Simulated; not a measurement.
# TlGaTe2: one candidate structure, part 2 of 3

Where does TlGaTe2 go from the start given, structure reported for this formula (I4/mcm, No. 140)?

DFT PBE, scalar-relativistic, plane waves, PAW. The steps go on from the part before.

### Step 3. Full relaxation

Contents of input.yaml:

```yaml
crystal:
  lattice:
    - [-4.2145, 4.2145, 3.4325]
    - [4.2145, -4.2145, 3.4325]
    - [4.2145, 4.2145, -3.4325]
  atoms:
    - { symbol: Tl, position: [0.75, 0.75, 0.0] }
    - { symbol: Tl, position: [0.25, 0.25, 0.0] }
    - { symbol: Ga, position: [0.25, 0.75, 0.5] }
    - { symbol: Ga, position: [0.75, 0.25, 0.5] }
    - { symbol: Te, position: [0.17, 0.67, 0.84] }
    - { symbol: Te, position: [0.67, 0.83, 0.5] }
    - { symbol: Te, position: [0.83, 0.33, 0.16] }
    - { symbol: Te, position: [0.33, 0.17, 0.5] }
basis:
  ecutwfc: 420
kpoints:
  mp_grid: { grid: [8, 8, 8] }
hamiltonian:
  xc: pbe
scf:
  occupations: { method: gaussian, width: 0.02 }
output:
  forces: true
  stress: true
  eigenvalues: true
relax:
  adjacent_minimum: "off"
  f_tol: 0.01
  max_steps: 80
  cell: { stress_tol: 0.05 }
```

On the command line:

```sh
$ dft run input.yaml --threads 1 --pin off --max-ram 2560MiB --backend cpu --events-out ev --progress --plain --runs-dir out
```

Output:

```text
Warning: RAYON_NUM_THREADS=1 ignored (pool sized by the plan → 1); use --threads N
Engine: dft, aarch64-unknown-linux-gnu
Pseudopotentials: kind: paw
Pseudopotential: Tl, paw, valence charge 13, recommended cutoff 420 eV (normal), Tl.paw
Pseudopotential: Ga, paw, valence charge 13, recommended cutoff 420 eV (normal), Ga.paw
Pseudopotential: Te, paw, valence charge 16, recommended cutoff 420 eV (normal), Te.paw
Functional definition: PBE
  parameter kappa = 0.804
  parameter beta = 0.06672455060314922
  exchange = pbe_x(kappa = kappa, mu = beta*pi^2/3)
  correlation = pbe_c(beta = beta)
Crystal: 8 atoms, lattice volume = 243.872 Å³
Basis set: ecut = 420 eV, 4723 PW (Γ), exchange–correlation on 96×96×96 points (8 copies of the dense FFT grid, shifted against one another)
Bands: 70, of which v1, the nominal top of the filled ones, is band 58 counted from 1 (57 counted from 0)
Symmetry: 16 space group operations
Space group: I4/mcm (ITA 140), of the structure as read, at distance tolerance 6.2e-5 Å
k-points: 59 of 512
Non-local potential: Tl, projectors of the file, l = 0: 2, l = 1: 2, l = 2: 2, l = 3: 1
Non-local potential: Ga, projectors of the file, l = 0: 2, l = 1: 2, l = 2: 3, l = 3: 1
Non-local potential: Te, projectors of the file, l = 0: 2, l = 1: 2, l = 2: 2, l = 3: 2
PAW form: soft (Blöchl's): semilocal exchange-correlation on the pseudo side does not see the compensation charge
PAW one-centre angular grid: Tl, 590 points (default); XC on 64 Gauss nodes
PAW one-centre angular grid: Ga, 590 points (default); XC on 64 Gauss nodes
PAW one-centre angular grid: Te, 590 points (default); XC on 64 Gauss nodes
Initial density: superposition of atomic densities (neutral atoms: chi_scale 0, normalization atom), corrected by the library's trained network
Initial wavefunctions: pseudopotential atomic-orbital guess
Functional: x = pbe(κ = 0.804, μ = 0.2195149727645171), c = pbe(β = 0.06672455060314922)
SCF iter   1: F=—  HF=-58377.053169 eV  |F-HF|=—  |Δ(HF+E_count)|=         —  Δρ=1.05e-3  dr2=2.01e-3  ethr=1.77e-3  ⟨swp⟩=6.5  Hψ=16465  notcnv=0  defer=20
preconditioner: auto → Resta (q_TF=auto, 2.411 Å⁻¹)  ε∞=3.7  [insulator: Δε(μ)=0.307 eV  Ē_g=12.567 eV  σ=0.020 eV  W_gap=1.00  n_scr=62 (ndim 8)  ℏωp=20.7 eV  f_vac=0.000  D(μ)=0.00/eV (n_scr^D=0)  ε∞_Penn≈3.7]
SCF iter   2: F=—  HF=-58377.050068 eV  |F-HF|=—  |Δ(HF+E_count)|=   3.10e-3  Δρ=5.76e-4  dr2=6.42e-4  ethr=1.73e-6  ⟨swp⟩=2.1  Hψ=8512  notcnv=0  defer=292
SCF iter   3: F=—  HF=-58377.050422 eV  |F-HF|=—  |Δ(HF+E_count)|=   3.54e-4  Δρ=2.91e-4  dr2=1.73e-4  ethr=5.54e-7  ⟨swp⟩=2.0  Hψ=6008  notcnv=0  defer=292
SCF iter   4: F=—  HF=-58377.050579 eV  |F-HF|=—  |Δ(HF+E_count)|=   1.57e-4  Δρ=9.31e-5  dr2=2.77e-5  ethr=1.49e-7  ⟨swp⟩=2.0  Hψ=6027  notcnv=0  defer=292
SCF iter   5: F=—  HF=-58377.050565 eV  |F-HF|=—  |Δ(HF+E_count)|=   1.47e-5  Δρ=4.91e-5  dr2=4.33e-6  ethr=2.38e-8  ⟨swp⟩=2.0  Hψ=6027  notcnv=0  defer=292
SCF iter   6: F=—  HF=-58377.050565 eV  |F-HF|=—  |Δ(HF+E_count)|=   5.71e-7  Δρ=9.19e-6  dr2=2.24e-7  ethr=3.74e-9  ⟨swp⟩=2.0  Hψ=7201  notcnv=0  defer=292
SCF iter   7: F=-58377.050565 eV  HF=-58377.050565 eV  |F-HF|=9.92e-9  |Δ(HF+E_count)|=   2.84e-7  Δρ=3.85e-6  dr2=2.55e-8  ethr=8.62e-11  ⟨swp⟩=10.6  Hψ=19192  notcnv=0
SCF 1 converged in 7 iterations: F = -58377.050565 eV  dr2 = 2.55e-8
relax step   1: F+E_penalty+E_count = -58377.05056544 eV  Δ(F+E_penalty+E_count) = +0.000e0 eV  max|allowed force component| = 1.335e-1 eV/Å  Δτ_max = 0.0000 Å  P = +1.851 GPa  Ω = 243.872 Å³  (7 SCF iters, dr2 threshold 1.00e-7 eV, accepted)
Crystal: 8 atoms, lattice volume = 256.855 Å³
Basis set: ecut = 420 eV, 5031 PW (Γ), exchange–correlation on 96×96×96 points (8 copies of the dense FFT grid, shifted against one another)
Initial density: handed on by an earlier stage of this run
Initial wavefunctions: those handed on with the density
iter 1 solved again at ethr=5.99e-6 eV; its pass at ethr=3.10e-3 eV (dr2=6.95e-3 eV) is discarded
SCF iter   1: F=—  HF=-58377.117022 eV  |F-HF|=—  |Δ(HF+E_count)|=         —  Δρ=1.21e-3  dr2=7.35e-3  ethr=5.99e-6  ⟨swp⟩=3.4  Hψ=20420  notcnv=0
preconditioner: auto → Resta (q_TF=auto, 2.390 Å⁻¹)  ε∞=3.6  [insulator: Δε(μ)=0.404 eV  Ē_g=12.409 eV  σ=0.020 eV  W_gap=1.00  n_scr=70 (ndim 8)  ℏωp=20.2 eV  f_vac=0.000  D(μ)=0.00/eV (n_scr^D=0)  ε∞_Penn≈3.6]
SCF iter   2: F=—  HF=-58377.115444 eV  |F-HF|=—  |Δ(HF+E_count)|=   1.58e-3  Δρ=6.30e-4  dr2=1.89e-3  ethr=5.99e-6  ⟨swp⟩=2.0  Hψ=4660  notcnv=0
SCF iter   3: F=—  HF=-58377.115167 eV  |F-HF|=—  |Δ(HF+E_count)|=   2.76e-4  Δρ=1.79e-4  dr2=1.28e-4  ethr=1.63e-6  ⟨swp⟩=2.5  Hψ=6455  notcnv=0
SCF iter   4: F=—  HF=-58377.115154 eV  |F-HF|=—  |Δ(HF+E_count)|=   1.35e-5  Δρ=1.09e-4  dr2=2.94e-5  ethr=1.10e-7  ⟨swp⟩=2.0  Hψ=6340  notcnv=0
SCF iter   5: F=—  HF=-58377.115147 eV  |F-HF|=—  |Δ(HF+E_count)|=   7.09e-6  Δρ=2.81e-5  dr2=3.27e-6  ethr=2.54e-8  ⟨swp⟩=2.0  Hψ=6370  notcnv=0
SCF iter   6: F=-58377.115149 eV  HF=-58377.115149 eV  |F-HF|=1.26e-7  |Δ(HF+E_count)|=   2.04e-6  Δρ=8.01e-6  dr2=1.93e-7  ethr=6.90e-10  ⟨swp⟩=8.5  Hψ=20260  notcnv=0
SCF 2 converged in 6 iterations: F = -58377.115149 eV  dr2 = 1.93e-7
relax step   2: F+E_penalty+E_count = -58377.11514900 eV  Δ(F+E_penalty+E_count) = -6.458e-2 eV  max|allowed force component| = 8.753e-2 eV/Å  Δτ_max = 0.0029 Å  P = -0.131 GPa  Ω = 256.855 Å³  energy of the carried Pulay correction = -2.629e-3 eV  (6 SCF iters, dr2 threshold 8.00e-7 eV, accepted)
Crystal: 8 atoms, lattice volume = 258.797 Å³
Basis set: ecut = 420 eV, 5111 PW (Γ), exchange–correlation on 96×96×96 points (8 copies of the dense FFT grid, shifted against one another)
iter 1 solved again at ethr=2.03e-6 eV; its pass at ethr=3.10e-3 eV (dr2=2.35e-3 eV) is discarded
SCF iter   1: F=—  HF=-58377.121988 eV  |F-HF|=—  |Δ(HF+E_count)|=         —  Δρ=8.54e-4  dr2=2.30e-3  ethr=2.03e-6  ⟨swp⟩=3.1  Hψ=18645  notcnv=0
preconditioner: auto → Resta (q_TF=auto, 2.387 Å⁻¹)  ε∞=3.6  [insulator: Δε(μ)=0.511 eV  Ē_g=12.433 eV  σ=0.020 eV  W_gap=1.00  n_scr=70 (ndim 8)  ℏωp=20.1 eV  f_vac=0.000  D(μ)=0.00/eV (n_scr^D=0)  ε∞_Penn≈3.6]
SCF iter   2: F=—  HF=-58377.121437 eV  |F-HF|=—  |Δ(HF+E_count)|=   5.52e-4  Δρ=4.27e-4  dr2=5.46e-4  ethr=1.98e-6  ⟨swp⟩=2.5  Hψ=5995  notcnv=0
SCF iter   3: F=—  HF=-58377.121297 eV  |F-HF|=—  |Δ(HF+E_count)|=   1.40e-4  Δρ=6.02e-5  dr2=1.09e-5  ethr=4.70e-7  ⟨swp⟩=2.0  Hψ=4877  notcnv=0
SCF iter   4: F=—  HF=-58377.121273 eV  |F-HF|=—  |Δ(HF+E_count)|=   2.36e-5  Δρ=2.60e-5  dr2=1.35e-6  ethr=9.39e-9  ⟨swp⟩=2.0  Hψ=7552  notcnv=0
SCF iter   5: F=-58377.121273 eV  HF=-58377.121273 eV  |F-HF|=3.32e-7  |Δ(HF+E_count)|=   1.59e-7  Δρ=1.07e-5  dr2=2.81e-7  ethr=4.13e-10  ⟨swp⟩=8.2  Hψ=20363  notcnv=0
SCF 3 converged in 5 iterations: F = -58377.121273 eV  dr2 = 2.81e-7
relax step   3: F+E_penalty+E_count = -58377.12127293 eV  Δ(F+E_penalty+E_count) = -6.124e-3 eV  max|allowed force component| = 1.643e-3 eV/Å  Δτ_max = 0.0236 Å  P = +0.002 GPa  Ω = 258.797 Å³  energy of the carried Pulay correction = -3.010e-3 eV  (5 SCF iters, dr2 threshold 4.79e-7 eV, accepted)
Crystal: 8 atoms, lattice volume = 258.966 Å³
Basis set: ecut = 420 eV, 5127 PW (Γ), exchange–correlation on 96×96×96 points (8 copies of the dense FFT grid, shifted against one another)
iter 1 solved again at ethr=9.00e-8 eV; its pass at ethr=3.10e-3 eV (dr2=1.04e-4 eV) is discarded
SCF iter   1: F=—  HF=-58377.121702 eV  |F-HF|=—  |Δ(HF+E_count)|=         —  Δρ=1.27e-4  dr2=4.66e-5  ethr=9.00e-8  ⟨swp⟩=3.9  Hψ=18753  notcnv=0
preconditioner: auto → Resta (q_TF=auto, 2.386 Å⁻¹)  ε∞=3.6  [insulator: Δε(μ)=0.542 eV  Ē_g=12.437 eV  σ=0.020 eV  W_gap=1.00  n_scr=70 (ndim 8)  ℏωp=20.1 eV  f_vac=0.000  D(μ)=0.00/eV (n_scr^D=0)  ε∞_Penn≈3.6]
SCF iter   2: F=—  HF=-58377.121709 eV  |F-HF|=—  |Δ(HF+E_count)|=   7.34e-6  Δρ=7.45e-5  dr2=1.62e-5  ethr=4.02e-8  ⟨swp⟩=1.0  Hψ=4130  notcnv=0
SCF iter   3: F=—  HF=-58377.121685 eV  |F-HF|=—  |Δ(HF+E_count)|=   2.41e-5  Δρ=1.54e-5  dr2=6.79e-7  ethr=1.40e-8  ⟨swp⟩=2.0  Hψ=6372  notcnv=0
SCF iter   4: F=—  HF=-58377.121685 eV  |F-HF|=—  |Δ(HF+E_count)|=   3.21e-7  Δρ=7.77e-6  dr2=1.50e-7  ethr=5.85e-10  ⟨swp⟩=2.0  Hψ=6329  notcnv=0
SCF iter   5: F=-58377.121685 eV  HF=-58377.121685 eV  |F-HF|=1.61e-8  |Δ(HF+E_count)|=   5.21e-8  Δρ=2.41e-6  dr2=1.88e-8  ethr=2.85e-11  ⟨swp⟩=7.3  Hψ=17871  notcnv=0
the search or the solves at the SCF's close seem to have found levels that the self-consistency loop had missed (the run counts 1). By its estimate they hold under 1e-12 electrons; where the run keeps them, the occupations were computed again with them
SCF 4 converged in 5 iterations: F = -58377.121685 eV  dr2 = 1.88e-8
relax step   4: F+E_penalty+E_count = -58377.12168491 eV  Δ(F+E_penalty+E_count) = -4.120e-4 eV  max|allowed force component| = 1.064e-3 eV/Å  Δτ_max = 0.0004 Å  P = +0.009 GPa  Ω = 258.966 Å³  energy of the carried Pulay correction = -3.044e-3 eV  (5 SCF iters, dr2 threshold 3.31e-8 eV, accepted)
Initial wavefunctions: pseudopotential atomic-orbital guess (no wavefunctions were taken with the density)
iter 1 solved again at ethr=1.96e-7 eV; its pass at ethr=3.10e-3 eV (dr2=2.28e-4 eV) is discarded
SCF iter   1: F=—  HF=-58377.115159 eV  |F-HF|=—  |Δ(HF+E_count)|=         —  Δρ=4.47e-4  dr2=1.44e-5  ethr=1.96e-7  ⟨swp⟩=3.7  Hψ=27690  notcnv=0
preconditioner: auto → Resta (q_TF=auto, 2.386 Å⁻¹)  ε∞=3.6  [insulator: Δε(μ)=0.544 eV  Ē_g=12.438 eV  σ=0.020 eV  W_gap=1.00  n_scr=70 (ndim 8)  ℏωp=20.1 eV  f_vac=0.000  D(μ)=0.00/eV (n_scr^D=0)  ε∞_Penn≈3.6]
SCF iter   2: F=—  HF=-58377.122137 eV  |F-HF|=—  |Δ(HF+E_count)|=   6.98e-3  Δρ=2.27e-4  dr2=4.00e-6  ethr=1.24e-8  ⟨swp⟩=2.0  Hψ=6371  notcnv=0
SCF iter   3: F=—  HF=-58377.124536 eV  |F-HF|=—  |Δ(HF+E_count)|=   2.40e-3  Δρ=3.39e-5  dr2=1.88e-7  ethr=3.44e-9  ⟨swp⟩=2.0  Hψ=6372  notcnv=0
SCF iter   4: F=—  HF=-58377.124586 eV  |F-HF|=—  |Δ(HF+E_count)|=   5.00e-5  Δρ=5.60e-6  dr2=2.57e-8  ethr=1.62e-10  ⟨swp⟩=2.0  Hψ=6372  notcnv=0
SCF iter   5: F=—  HF=-58377.124587 eV  |F-HF|=—  |Δ(HF+E_count)|=   7.85e-7  Δρ=1.21e-6  dr2=4.13e-9  ethr=2.22e-11  ⟨swp⟩=2.1  Hψ=6366  notcnv=0
SCF iter   6: F=—  HF=-58377.124587 eV  |F-HF|=—  |Δ(HF+E_count)|=   2.00e-8  Δρ=4.38e-7  dr2=9.03e-10  ethr=3.56e-12  ⟨swp⟩=2.0  Hψ=5353  notcnv=0
SCF iter   7: F=-58377.124587 eV  HF=-58377.124587 eV  |F-HF|=1.60e-10  |Δ(HF+E_count)|=  6.40e-10  Δρ=1.43e-7  dr2=7.07e-11  ethr=1.00e-12  ⟨swp⟩=3.7  Hψ=15891  notcnv=0
SCF 5 converged in 7 iterations: F = -58377.124587 eV  dr2 = 7.07e-11
relax step   5: F+E_penalty+E_count = -58377.12458665 eV  Δ(F+E_penalty+E_count) = -2.902e-3 eV  max|allowed force component| = 9.708e-4 eV/Å  Δτ_max = 0.0000 Å  P = +0.005 GPa  Ω = 258.966 Å³  stress off target by 5.76e-3 GPa  SCF on the basis re-selected at this cell (its energy is not comparable with the rows above)  (7 SCF iters)
basis re-selected at this cell: Δ(F+E_penalty+E_count) = -2.902e-3 eV, ΔP = -0.004 GPa vs the last step (what re-selecting the basis moved, of the pressure what is left beyond the Pulay correction that the steps carried, after the strain that the cell walked since its last selection, with what the two solves' SCF thresholds leave and, on support functions, any second-order correction that the steps lacked; it is no measure of the basis error at this ecutwfc). This SCF's stress stands 5.76e-3 GPa from its target on what of the cell is left free (relax.cell.stress_tol is 5.00e-2 GPa) and its largest allowed force component is 9.71e-4 eV/Å (relax.f_tol is 1.00e-2 eV/Å): within both
SCF converged after 7 iterations
Free energy (F): -58377.124587 eV
Harris-Foulkes:  -58377.124587 eV  (|F-HF|=1.60e-10)
Internal energy: -58377.124587 eV  (E = F + TS)
E sigma→0 (E₀):  -58377.124587 eV
Fermi energy:    7.503349 eV
--- Per-component energies (eV) ---
  E_band       = -1274.990704
  E_kinetic    = 1613.363463
  E_local      = -11823.645887  (includes V_loc(G=0)·N_el)
  E_nonlocal   = 244.984102
  E_hartree    = 6194.901752
  E_xc         = -1094.879934
  E_vxc        = -813.504994  (∫ρ·V_xc dr)
  E_paw        = -42953.912026  (= ΣΔE_a)
  E_vpaw       = -2885.990928  (= ΣTr[D̂ρ^β])
  E_aug_tail   = -0.000963  (compensation charges beyond the density's cutoff)
  E_ewald      = -10557.935092
  E_smearing   = -0.000000  (= −TS)
  E_closure    = 0.000000  (closes the sum)
  Σ components = -58377.124587   (vs F -58377.124587, Δ=0.00e0)
--- Forces (eV/Å), atoms counted from 1 ---
  atom   1  Tl     0.00000000     0.00000000     0.00000000
  atom   2  Tl     0.00000000     0.00000000    -0.00000000
  atom   3  Ga     0.00000000     0.00000000     0.00000000
  atom   4  Ga     0.00000000     0.00000000    -0.00000000
  atom   5  Te     0.00097076     0.00097076     0.00000000
  atom   6  Te    -0.00097076     0.00097076    -0.00000000
  atom   7  Te    -0.00097076    -0.00097076    -0.00000000
  atom   8  Te     0.00097076    -0.00097076     0.00000000
  max |Σ_I F_I| component: 1.71e-17 eV/Å
--- Stress (GPa, compression-positive) ---
        0.005764      -0.000000      -0.000000
       -0.000000       0.005764      -0.000000
       -0.000000       0.000000       0.003277
  P = ⅓ Tr σ = 0.0049 GPa (0.049 kbar)
--- Band table (eV; the first three rows and the last of 59) ---
  k-point 0: bands = ["-28.8942", "-28.8942", "-28.8935", "-28.8923", "-28.8911", "-28.8908", "-28.8895", "-28.8895", "-28.8232", "-28.8224", "-28.8223", "-28.8223", "-28.7878", "-28.7878", "-28.7876", "-28.7869", "-28.7788", "-28.7787", "-28.7772", "-28.7772", "-7.5135", "-7.5135", "-7.4752", "-7.4719", "-7.4404", "-7.4371", "-7.4371", "-7.4175", "-7.4120", "-7.3868", "-4.3925", "-3.8996", "-3.7809", "-3.7809", "-3.7343", "-3.5949", "-3.5707", "-3.5692", "-3.5211", "-3.5211", "-3.4292", "-2.9301", "-2.6218", "-2.6218", "0.9881", "1.5746", "3.0348", "3.1518", "3.5005", "4.0555", "4.0555", "4.3088", "4.3088", "4.9130", "6.4724", "6.4724", "6.5717", "6.7962", "9.6815", "10.0720", "10.1152", "10.4632", "10.4632", "11.3264", "11.3264", "12.5326", "12.5825", "12.5825", "12.8447", "12.8447"]
  k-point 1: bands = ["-28.8944", "-28.8942", "-28.8933", "-28.8923", "-28.8911", "-28.8908", "-28.8895", "-28.8895", "-28.8232", "-28.8225", "-28.8223", "-28.8222", "-28.7878", "-28.7878", "-28.7876", "-28.7869", "-28.7788", "-28.7786", "-28.7772", "-28.7772", "-7.5135", "-7.5135", "-7.4752", "-7.4717", "-7.4405", "-7.4371", "-7.4371", "-7.4175", "-7.4120", "-7.3868", "-4.3601", "-3.8997", "-3.7863", "-3.7734", "-3.7253", "-3.5982", "-3.5703", "-3.5699", "-3.5212", "-3.5211", "-3.4296", "-2.9449", "-2.6736", "-2.6291", "1.0024", "1.5336", "2.8862", "3.0330", "3.5508", "4.1938", "4.2478", "4.2724", "4.5266", "5.0638", "6.1214", "6.5700", "6.7498", "6.8306", "9.3916", "9.7022", "9.8968", "10.6199", "10.6333", "11.1086", "11.5970", "12.1045", "12.3422", "12.5253", "12.8331", "13.1815"]
  k-point 2: bands = ["-28.8946", "-28.8942", "-28.8930", "-28.8923", "-28.8910", "-28.8907", "-28.8896", "-28.8895", "-28.8232", "-28.8226", "-28.8223", "-28.8221", "-28.7878", "-28.7877", "-28.7875", "-28.7870", "-28.7788", "-28.7785", "-28.7774", "-28.7772", "-7.5135", "-7.5133", "-7.4752", "-7.4711", "-7.4407", "-7.4371", "-7.4371", "-7.4175", "-7.4119", "-7.3868", "-4.2720", "-3.9002", "-3.7945", "-3.7536", "-3.7087", "-3.6075", "-3.5713", "-3.5692", "-3.5216", "-3.5210", "-3.4307", "-2.9934", "-2.7945", "-2.6469", "1.0608", "1.4442", "2.5485", "2.8394", "3.7236", "4.2659", "4.5672", "4.6358", "5.0449", "5.2593", "5.8744", "6.5831", "6.6757", "6.9711", "9.0941", "9.1355", "9.3751", "10.5314", "10.5988", "11.0920", "11.3381", "11.9520", "12.0901", "12.4917", "12.8229", "13.1086"]
  k-point 58: bands = ["-28.8952", "-28.8943", "-28.8924", "-28.8924", "-28.8907", "-28.8905", "-28.8898", "-28.8898", "-28.8229", "-28.8229", "-28.8225", "-28.8220", "-28.7876", "-28.7876", "-28.7876", "-28.7872", "-28.7782", "-28.7779", "-28.7779", "-28.7779", "-7.5131", "-7.5131", "-7.4752", "-7.4685", "-7.4415", "-7.4372", "-7.4372", "-7.4178", "-7.4119", "-7.3871", "-3.9610", "-3.9013", "-3.7296", "-3.7296", "-3.5995", "-3.5772", "-3.5652", "-3.5221", "-3.5221", "-3.4363", "-3.4264", "-3.1481", "-3.1481", "-3.0523", "0.6686", "0.9725", "2.0927", "3.4603", "4.5223", "5.4093", "5.4093", "5.4291", "5.4291", "5.4859", "5.9809", "5.9809", "6.9404", "7.2321", "7.8209", "8.6540", "10.1326", "10.2266", "10.2266", "10.2915", "10.2915", "11.0010", "11.0010", "11.0593", "11.5539", "12.7820"]
--- Relaxed structure (4 steps of the walk, 4 accepted, 1 SCFs on fresh bases) ---
  F+E_penalty+E_count = -58377.12458665 eV   max|allowed force component| = 9.708e-4 eV/Å   (the final SCF, on the basis selected at the relaxed cell)
  cell:  # Å, volume = 258.9662 Å³
    - [-4.322925376236816, 4.322925376236816, 3.4643962120533462]
    - [4.322925376236816, -4.322925376236816, 3.4643962120533462]
    - [4.322925376236816, 4.322925376236816, -3.4643962120533462]
  atoms:
    - { symbol: Tl, position: [0.7500000000000001, 0.7500000000000001, -2.0098064948494737e-20] }
    - { symbol: Tl, position: [0.25000000000000006, 0.25000000000000006, -2.0098064948494818e-20] }
    - { symbol: Ga, position: [0.2500000000000001, 0.75, 0.5] }
    - { symbol: Ga, position: [0.75, 0.2500000000000001, 0.5] }
    - { symbol: Te, position: [0.16774309348887556, 0.6677430934888756, 0.8354861869777512] }
    - { symbol: Te, position: [0.6677430934888757, 0.8322569065111245, 0.5000000000000001] }
    - { symbol: Te, position: [0.8322569065111245, 0.3322569065111245, 0.16451381302224885] }
    - { symbol: Te, position: [0.33225690651112455, 0.16774309348887564, 0.5000000000000002] }
```

It took 5.1 min on 1 thread of Arm Neoverse V2, shared host; peak memory 1 GiB.

Relaxation path:

| step | E - E(step 1) (eV/cell) | largest force component (eV/Å) | pressure (GPa) | volume (Å³) |
| --- | --- | --- | --- | --- |
| 1 | 0.0000 | 0.1335 | 1.85 | 243.87 |
| 2 | -0.0646 | 0.0875 | -0.13 | 256.85 |
| 3 | -0.0707 | 0.0016 | 0.00 | 258.80 |
| 4 | -0.0711 | 0.0011 | 0.01 | 258.97 |
| 5 | -0.0740 | 0.0010 | 0.00 | 258.97 |

Step 1 is the start. Step 5 repeats the geometry before it on a plane-wave basis chosen anew for that cell, so its energy need not be comparable with the rows above.

Lengths and angles in the start's conventional setting:

|  | before | after | change |
| --- | --- | --- | --- |
| a (Å) | 8.429 | 8.646 | +2.6 % |
| b (Å) | 8.429 | 8.646 | +2.6 % |
| c (Å) | 6.865 | 6.929 | +0.9 % |
| volume (Å³/atom) | 30.48 | 32.37 | +6.2 % |
| shortest distance (Å) | 2.656 | 2.685 | +1.1 % |
| space group (0.01 Å) | I4/mcm | I4/mcm | same |

Forces and stress were held to the start's 16 operations: a distortion of lower symmetry was not tested.

[end of part 2 of 3]
